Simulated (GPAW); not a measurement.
AlRh:

```xyz
2
Lattice="2.9773 0.0000 0.0000 0.0000 2.9773 0.0000 0.0000 0.0000 2.9773" Properties=species:S:1:pos:R:3 pbc="T T T"
Rh    1.4887    1.4887    1.4887
Al    0.0000    0.0000    0.0000
```

The cell comes from a database or a generator and needn't be the stable form of this composition.

- Program: GPAW 26.7.0
- Task: single point
- Functional: PBEsol
- Potentials or basis: PAW data sets generated in the run's folder for this functional
- Cutoff: 600 eV
- Basis: pw
- k mesh: 9 × 9 × 9
- Occupations: fermi-dirac, width 0.05 eV
- Spin: no spin polarisation

On this cell: pressure 0.7 GPa; largest force zero by symmetry; band gap on the k mesh none (metal or under the smearing width).

The same run follows on a disturbed copy (atoms moved at random, drawn with an rms of 0.05 Å):

```xyz
2
Lattice="2.9773 0.0000 0.0000 0.0000 2.9773 0.0000 0.0000 0.0000 2.9773" Properties=species:S:1:pos:R:3 pbc="T T T"
Rh    1.5615    1.5565    1.5215
Al   -0.0215    0.0190    0.0046
```

**Question.** What does the disturbed cell give?

**Answer.** The energy (extrapolated to zero smearing) moves by +19.7 meV/atom; pressure 1.6 GPa; largest force 0.726 eV/Å; band gap on the k mesh none (metal or under the smearing width).

Forces on the atoms (eV/Å):
```
Rh  -0.619 -0.327 -0.190
Al   0.619  0.328  0.190
```

Stress tensor (GPa, compression positive):
```
1.39 0.74 0.43
0.74 1.70 0.23
0.43 0.23 1.78
```

Timing: of two timed runs behind this (PBEsol single point; inputs of 2 atoms), the shorter took 18 s of wall time and the longer 2.2 min, on one thread of Arm Neoverse V1. The hosts were shared with other jobs, which can slow a run.
